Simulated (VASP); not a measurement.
RbCl in VASP: the effect of functional

The system is RbCl.

```xyz
2
Lattice="3.9360 0.0000 0.0000 0.0000 3.9360 0.0000 0.0000 0.0000 3.9360" Properties=species:S:1:pos:R:3 pbc="T T T"
Rb    0.0000    0.0000    0.0000
Cl    1.9680    1.9680    1.9680
```

Measurements of this composition are mostly on another form, of space group No. 225.

Alike in all runs:

| Quantity | Value |
| --- | --- |
| Program | VASP 6.6.1 |
| Task | band structure |
| Cutoff | 520 eV |
| k mesh | 7 × 7 × 7 |
| Occupations | fermi-dirac, width 0.05 eV |
| Spin | no spin polarisation |

```tsv
functional	potentials or basis	gap on the mesh (eV)
LDA	VASP PAW LDA potentials, release 64 (Rb_sv, Cl)	4.56
PBEsol	VASP PAW PBE potentials, release 64 (Rb_sv, Cl)	?
RPBE	VASP PAW PBE potentials, release 64 (Rb_sv, Cl)	5.32
revPBE	VASP PAW PBE potentials, release 64 (Rb_sv, Cl)	5.25
BLYP	VASP PAW PBE potentials, release 64 (Rb_sv, Cl)	5.05
AM05	VASP PAW PBE potentials, release 64 (Rb_sv, Cl)	4.97
PW91	VASP PAW PBE potentials, release 64 (Rb_sv, Cl)	5.00
r2SCAN	VASP PAW PBE potentials, release 64 (Rb_sv, Cl)	5.77
SCAN	VASP PAW PBE potentials, release 64 (Rb_sv, Cl)	5.74
TPSS	VASP PAW PBE potentials, release 64 (Rb_sv, Cl)	5.37
```

**Question.** What does the run with functional PBEsol give?

**Answer.** gap on the mesh 4.79 eV.

Runs at the PBE level aren't shown here.

Time and hardware: 10 timed runs behind this (inputs of 2 atoms) needed 37 s to 2.1 min of wall time each (median 39 s), on one MPI rank of Intel Xeon 6975P-C (Granite Rapids). For example: LDA band structure, 37 s; revPBE band structure, 39 s; AM05 band structure, 39 s; RPBE band structure, 39 s; TPSS band structure, 2 min; SCAN band structure, 2.1 min. Each time covers all that its run computed. The hosts were shared with other jobs.
